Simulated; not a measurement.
**What DFT gives for RuBr₃**

```
CELL_PARAMETERS angstrom
6.57038 0.00000 0.00000
-3.28519 5.69012 0.00000
0.00000 0.00000 5.92921
ATOMIC_POSITIONS crystal
Br 0.31000 0.00000 0.25000
Br 0.31000 0.31000 0.75000
Br 0.00000 0.31000 0.25000
Br 0.69000 0.00000 0.75000
Br 0.69000 0.69000 0.25000
Br 0.00000 0.69000 0.75000
Ru 0.00000 0.00000 0.00000
Ru 0.00000 0.00000 0.50000
```

The numbers come from plane-wave PAW DFT: r2SCAN, no spin polarisation, 500 eV, 6×6×6 Γ-centred k points, fermi-dirac occupations (width 0.1 eV). Nothing was relaxed.

- Contacts: Br–Ru at 2.52 Å: least valence density 0.47 e/Å³ and ELF 0.28 there. Ru–Ru at 2.96 Å: least valence density 0.25 e/Å³ and ELF 0.26 there. These are pseudo-fields; inside the PAW spheres they differ from the all-electron ones.
- Charges: Bader charges in e: Ru +0.87, Br -0.29. In the mean Ru gives up most and Br takes most.
- Forces: The largest is on Br1 (and as large on other atoms): 0.28 eV/Å, components (-0.28, 0.00, 0.00). It makes 36° with the line to a nearest neighbour, Ru7 at 2.52 Å, pointing towards it.
- Electronic structure: It is a metal, with about 6.1 states/eV a cell as the mean within 0.25 eV of the Fermi level, mostly Ru d (62 %) and Br p (38 %).
- Formation energy: -0.42 eV an atom against the elements' usual phases (free molecules for gases, crystals otherwise, with no correction for O₂ or N₂), so it is bound against them; other compounds may still compete. Relaxing would lower it.
- Stress: The pressure is -1.1 GPa (compression positive), so with the atoms held at these fractions the cell would first shrink.

Origin: a database entry at a rescaled volume. Caveats: many states at the Fermi level without spin polarisation, so a magnetic state may lie lower.

Time and hardware: the run behind this (8 atoms in its input) took 2.2 min on one thread (processor not recorded). The program was a development build.
